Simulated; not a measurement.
**ZrSe2 — electric field gradients**

The cell is a Materials Project structure (computed, not necessarily an observed phase), atoms as given.

```cif
data_structure
_symmetry_space_group_name_H-M 'P 1'
_symmetry_Int_Tables_number 1
_cell_length_a 3.8112
_cell_length_b 3.8112
_cell_length_c 6.3999
_cell_angle_alpha 90.000
_cell_angle_beta 90.000
_cell_angle_gamma 120.000
_cell_volume 80.50
loop_
_atom_site_label
_atom_site_type_symbol
_atom_site_fract_x
_atom_site_fract_y
_atom_site_fract_z
_atom_site_occupancy
Zr1 Zr 0.00000 0.00000 0.00000 1
Se2 Se 0.66667 0.33333 0.75588 1
Se3 Se 0.33333 0.66667 0.24412 1
```

Sites (sets of like atoms) are named by element and the number of their first atom in this list.

The numbers come from a DFT calculation (r2SCAN, plane waves and PAW, scalar-relativistic, 500 eV cutoff, Γ-centred 10×10×5 k-points, Fermi–Dirac smearing 0.01 eV).

C_Q = eQV_zz/h, which is 24.18 MHz for Q = 1 b and V_zz = 10²¹ V/m²; η = (V_xx − V_yy)/V_zz.

Zr-91: I = 5/2, Q = -176.0 mb. Nuclear quadrupole moments: year-2017 set (Pyykkö).

| site | atoms (order as listed) | first shell | V_xx, V_yy, V_zz (10²¹ V/m²) | η | C_Q (MHz) |
| --- | --- | --- | --- | --- | --- |
| Zr | 1 | 6 Se at 2.70 Å | 0.97, 0.97, -1.94 | 0.00 | 8.25 |
| Se | 2, 3 | 3 Zr at 2.70 Å | 0.18, 0.18, -0.36 | 0.00 | – |

An axis of threefold or higher order runs through Zr and Se, so V_zz lies along it and η is zero.

Se has no stable isotope with a ground-state quadrupole moment in the table, so no C_Q is given.

Without spin–orbit coupling (the program notes it for Zr) the gradients can shift by some per cent, and by up to a factor of two, as the program warns. With a gap of 0.8 eV on this mesh, small gradients can still move by 0.1 × 10²¹ V/m² or more as the k-mesh gets denser.

The run took 21 s of wall time (21 s of CPU time) and 0.62 GiB at its peak, on 1 thread of Arm Neoverse V2 (aarch64; 8 cores open to the job, memory cap 3.0 GiB, no GPU), a shared host with a load of 0.5 a core.
